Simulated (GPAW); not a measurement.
SnAs:

```
Sn As
1.0
     0.00000    2.84050    2.84050
     2.84050    0.00000    2.84050
     2.84050    2.84050    0.00000
Sn As
1 1
Direct
  0.00000 0.00000 0.00000
  0.50000 0.50000 0.50000
```

Program: GPAW 26.7.0. Alike in all runs: task band structure; spin SOC, no magnetisation; cell as given; k mesh 7 × 7 × 7; cutoff (eV) 600; smearing fermi-dirac 0.05 eV.

Question: Order these runs on this cell by their pressure, lowest first.
A. level WC; potentials or basis PAW data sets generated in the run's folder for this functional, pw; band points 60; spin axis theta (degrees) 0; spin axis phi (degrees) 0
B. level TPSS; potentials or basis GPAW PAW data sets (gpaw-data 1.2.1), pw; eigensolver davidson; band points 60; spin axis theta (degrees) 90; spin axis phi (degrees) 0
C. level BP86; potentials or basis PAW data sets generated in the run's folder for this functional, pw; band points 80; spin axis theta (degrees) 90; spin axis phi (degrees) 45

Answer: A (1.5 GPa), B (3.3 GPa), C (5.5 GPa).

Caveats: spin-orbit coupling was added after a scalar SCF, so levels and gaps hold it while energy, forces, pressure and moments don't; the PAW data sets were made with another functional, which shifts forces and pressure a little (some runs).

Runs at the PBE level aren't shown here.

Wall time of the runs with 2 atoms in the input: WC band structure, 40 s; BP86 band structure, 48 s; TPSS band structure, 2.2 min. They ran on one thread of Arm Neoverse V1. Each time covers all that its run computed. The hosts were shared with other jobs, which can slow a run.
